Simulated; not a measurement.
ZnO: what symmetry allows forces and stress to be

```yaml
crystal:
  lattice:
    - [3.28797, 0.00000, 0.00000]
    - [-1.64398, 2.84746, 0.00000]
    - [0.00000, 0.00000, 7.13044]
  atoms:
    - { symbol: Zn, position: [0.00000, 0.00000, 0.75000] }
    - { symbol: Zn, position: [0.00790, 0.01580, 0.25000] }
    - { symbol: O, position: [0.33333, 0.66667, 0.25000] }
    - { symbol: O, position: [0.66667, 0.33333, 0.75000] }
```

Theory: DFT PBE, scalar-relativistic, plane waves, PAW.

Cutoff 420 eV; k points 9×9×4 on the computed 4-atom cell (Γ-centred); Gaussian smearing, width 0.02 eV; no spin polarisation.

This distorted cell has space group Amm2, with 4 operations.

Without a calculation: in which directions can each atom feel a force?

A force must be left unchanged by every operation that keeps its atom in place, so it lies in the space that those operations leave fixed. Atoms that the group maps onto each other feel forces of one size.
```json
{"atom": "Zn1", "site symmetry": "mm2", "operations at the site": "4", "equivalent to atom": "1", "allowed force (Cartesian)": "along (0.00, 1.00, 0.00)"}
{"atom": "Zn2", "site symmetry": "mm2", "operations at the site": "4", "equivalent to atom": "2", "allowed force (Cartesian)": "along (0.00, 1.00, 0.00)"}
{"atom": "O3", "site symmetry": "mm2", "operations at the site": "4", "equivalent to atom": "3", "allowed force (Cartesian)": "along (0.00, 1.00, 0.00)"}
{"atom": "O4", "site symmetry": "mm2", "operations at the site": "4", "equivalent to atom": "4", "allowed force (Cartesian)": "along (0.00, 1.00, 0.00)"}
```

That leaves 4 independent force components of 12, tied by 1 condition that the forces sum to zero, so 3 remain. A relaxation in this cell that keeps the symmetry moves the atoms in these directions alone.

And the stress tensor?

It must be invariant under the point group, which leaves 3 independent components: yz, xz, xy vanish.

Do the computed values obey this?

Yes. Forces (eV/Å):
```
Zn1  0.000 -0.002  0.000
Zn2  0.000 -0.579  0.000
O3   0.000  0.583  0.000
O4   0.000 -0.002  0.000
```

Stress (GPa, compression positive, xx yy zz yz xz xy): -2.40 0.35 0.27 0.00 0.00 0.00. The program imposes the same operations on density, forces and stress, so this confirms the analysis and is no independent test of the calculation.

 The cell holds layers, and where no dispersion correction was added their binding is poorly described.

This form isn't the usual stable structure of the compound.

Cost: the PBE single point behind this (4 atoms in its input) took 23 s (wall time) on one thread (processor not recorded). Launch command: `dft run input.yaml --threads 1 --pin off --max-ram 1331MiB --backend cpu --events-out ev --progress --plain --runs-dir out`. The program was a development build.
